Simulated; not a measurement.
Runs of the program on SiO2. It takes space group I4/mmm (No. 139, tetragonal). Conventional cell: a = 8.944 Å, b = 8.944 Å, c = 5.224 Å, α = 90.00°, β = 90.00°, γ = 90.00°. Si (site symmetry m2m) is surrounded by 4 O at 1.60 to 1.61 Å. O (site symmetry m2m) is surrounded by 2 Si at 1.61 Å. O (site symmetry 2/m) is surrounded by 2 Si at 1.60 Å. The cell comes from a database or a generator and needn't be the stable form of this composition.

```tsv
task	level	cell	cutoff (eV)	basis error allowed	gap on the mesh (eV)	pressure (GPa)	largest force (eV/Å)
single point	PBE	atoms moved at random, drawn with an rms of 0.05 Å	618	0.001 eV/atom	5.27	4.8	3.90
single point	PBE	as given	563	0.001 eV/atom	5.46	3.7	0.22
band structure	LDA	as given	519	0.002 eV/atom	5.33	(d)	(b)
band structure	r2SCAN	as given	519	0.002 eV/atom	(c)	0.1	0.03
band structure	PBEsol	as given	519	0.002 eV/atom	(a)	1.8	0.13
```

Alike in all rows: potentials or basis all-electron LAPW, scalar-relativistic; no spin polarisation; k mesh 6 × 6 × 6; smearing fermi-dirac 0.05 eV.

Problem. Estimate the missing entries.

Solution. (a) 5.54; (b) 0.05; (c) 6.08; (d) -1.2.

A k mesh can miss the band edges.

Run times: 5 timed runs behind this (inputs of 12 atoms) took 45 s to 16 min of wall time each (median 51 s), on 8 threads of Intel Xeon Platinum 8488C (Sapphire Rapids) or Intel Xeon at 2.5 GHz (Skylake/Cascade Lake). The hosts were shared with other jobs. The program was a development build.
